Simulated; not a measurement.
## Stress against strain in SnIr

```
CELL_PARAMETERS angstrom
3.98000 0.00000 0.00000
-1.99000 3.44678 0.00000
0.00000 0.00000 5.63000
ATOMIC_POSITIONS crystal
Sn 0.33333 0.66667 0.25000
Sn 0.66667 0.33333 0.75000
Ir 0.00000 0.00000 0.00000
Ir 0.00000 0.00000 0.50000
```

Atoms are numbered in the order listed.

Conventional cell: a = 3.980 Å, b = 3.980 Å, c = 5.630 Å, α = 90.00°, β = 90.00°, γ = 120.00°. Sn (atom 1) has 6 Ir at 2.69 Å as nearest neighbours. Around Ir (atom 3) lie 6 Sn at 2.69 Å and 2 Ir at 2.81 Å.

The cell is COD entry 1538816, as deposited and not checked against the literature; nothing was relaxed. It differs from other determinations.

Spin–orbit coupling is left out, though it moves levels of the heavy atoms by tenths of an eV or more.

These are results of an electronic-structure code, DFT, PBEsol, all-electron LAPW, scalar-relativistic, not measurements.

Settings: a Γ-centred 11×11×7 k mesh, Fermi–Dirac smearing of 0.05 eV, basis error target 1 meV/atom, no spin polarisation.

The strain is applied along the Cartesian axes of the cell as listed (the other components stay zero). Fractional coordinates are held (clamped ions).

σ is the change of stress from the unstrained cell, whose pressure is -1.16 GPa (positive in compression); in σ tension is positive, so slopes are stress–strain coefficients at that pressure. In a metal the k mesh adds noise.

Only quantities that a quadratic follows smoothly over the whole series are listed; rougher ones are left out.

```
εxx = εyy  σzz (GPa)  σxx (GPa)
  -0.0200      -5.85      -7.80
   0.0000       0.00       0.00
   0.0100       2.46       3.32
   0.0200       4.65       6.29
```

**Question.** Fit the series and read off the stiffness at zero strain.

**Answer.** Least-squares fits y = p0 + p1 x + p2 x² to the rows give σzz (GPa): p1 = 262, p2 = -1500; σxx (GPa): p1 = 352, p2 = -1900. So C13 + C23 = 262 GPa and C11 + C12 = 352 GPa, for these axes.

**Question.** One run, at εxx = εyy = -0.0100, is withheld. Predict its row.

**Answer.** The fits give -2.78, -3.71; the run gave -2.76, -3.69.

Time and hardware: 5 timed runs behind this (inputs of 4 atoms) needed 2 to 4.3 min of wall time each (median 2.2 min), on one thread of Arm Neoverse V2. Launch command: `dft run input.yaml --threads 1 --pin off --max-ram 4096MiB --backend cpu --events-out ev --progress --plain --runs-dir out`. The hosts were shared with other jobs. The program was a development build.
